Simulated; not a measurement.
Lattice dynamics at Γ of SrHfN2 (R-3m)

Perturbation theory with PBEsol on the PBEsol cell, ground state and force constants on an 8×8×8 mesh. No spin polarisation and no zero-point or thermal motion.

It is trigonal, R-3m (No. 166); a = 3.320 Å, c = 17.582 Å in the conventional setting, 13.99 Å³ an atom. Around Sr lie 6 N at 2.60 Å; around Hf lie 6 N at 2.24 Å; around N lie 3 Hf at 2.24 Å and 3 Sr at 2.60 Å.

```
Sr Hf N
1.0
     1.66014    0.95848    5.86055
    -1.66014    0.95848    5.86055
     0.00000   -1.91696    5.86055
Sr Hf N
1 1 2
Cartesian
  0.0000 0.0000 0.0000
  0.0000 0.0000 8.7908
  0.0000 0.0000 4.0987
  0.0000 0.0000 13.4830
```

Optical modes without the longitudinal term:

| ω (cm⁻¹) | degeneracy | IR intensity, summed over the level ((D/Å)²/amu) |
| --- | --- | --- |
| 93 | 2 | 27.53 |
| 168 | 2 | 127.13 |
| 187 | 1 | 32.12 |
| 320 | 1 | 27.64 |
| 436 | 2 | 0.00 |
| 601 | 1 | 0.00 |

The zone-centre optical frequencies run from 93 to 601 cm⁻¹, none imaginary (the rest of the zone wasn't tested). The long-range field leaves the highest mode where it is. The program warns that the force constants, and all that is formed from them, aren't settled on this k mesh. Of the real levels 4 are infrared active, the strongest at 168 cm⁻¹.

ε∞: 11.53 along x and y, 10.91 along z. With the ions relaxed, ε⁰ is 159 along x and y, 56 along z. Born charges, averaged over directions: Sr +3.26, Hf +5.56, N -4.41 e.

For comparison, on the r2SCAN cell the mean ε∞ is 10.46 with PBE (ground state on 8×8×8; least gap 0.29 eV).

Spin-orbit coupling is left out, which matters wherever the heavy atoms make up the band edges.

Timing: 6 timed runs behind this needed 4.3 s to 4.8 min of wall time each (median 29 s), on 2 threads of Arm Neoverse V2. For example: PBE band structure (4 atoms), 4.3 s; PBE relaxation (4 atoms), 8.7 s; PBEsol relaxation (4 atoms), 19 s; r2SCAN relaxation (4 atoms), 40 s; PBEsol phonon run, 4.8 min. The times give a sense of scale, and aren't a controlled comparison. The hosts were shared, so the times are rough. The program was a development build.
